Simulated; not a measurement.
## LiBO₂: reading a single point

```yaml
crystal:
  lattice:
    - [0.00000, 4.17830, 0.00000]
    - [4.17830, 0.00000, 0.00000]
    - [2.08915, 2.08915, -3.24179]
  atoms:
    - { symbol: Li, position: [0.50000, 0.50000, 0.00000] }
    - { symbol: Li, position: [0.25000, 0.75000, 0.50000] }
    - { symbol: B, position: [0.00000, 0.00000, 0.00000] }
    - { symbol: B, position: [0.75000, 0.25000, 0.50000] }
    - { symbol: O, position: [0.37500, 0.28240, 0.75000] }
    - { symbol: O, position: [0.71760, 0.12500, 0.25000] }
    - { symbol: O, position: [0.87500, 0.96760, 0.75000] }
    - { symbol: O, position: [0.03240, 0.62500, 0.25000] }
```

The numbers come from plane-wave PAW DFT: r2SCAN, no spin polarisation, 500 eV, 8×8×8 Γ-centred k points, fermi-dirac occupations (width 0.1 eV). Nothing was relaxed.

- Electronic structure: The gap is 8.16 eV, indirect (the least direct gap found is 8.30 eV). A semilocal functional usually gives too small a gap.
- Formation energy: -2.56 eV an atom against the elements' usual phases (free molecules for gases, crystals otherwise, with no correction for O₂ or N₂), so it is bound against them; other compounds may still compete. Relaxing would lower it.
- Charges: Bader charges in e: Li +0.89, B +2.43, O -1.66. In the mean B gives up most and O takes most.
- Stress: The pressure is 2.2 GPa (compression positive), so with the atoms held at these fractions the cell would first expand.
- Forces: The largest is on O5 (and as large on other atoms): 0.17 eV/Å, components (0.17, 0.00, 0.00). It makes 116° with the line to a nearest neighbour, B3 at 1.48 Å.

Origin: a database entry at a rescaled volume.

Run time: the run behind this (8 atoms in its input) took 1.7 min (wall time) on one thread (processor not recorded). Launch command: `dft run input.yaml --threads 1 --pin off --max-ram 2560MiB --backend cpu --events-out ev --progress --plain --runs-dir out`. The program was a development build.
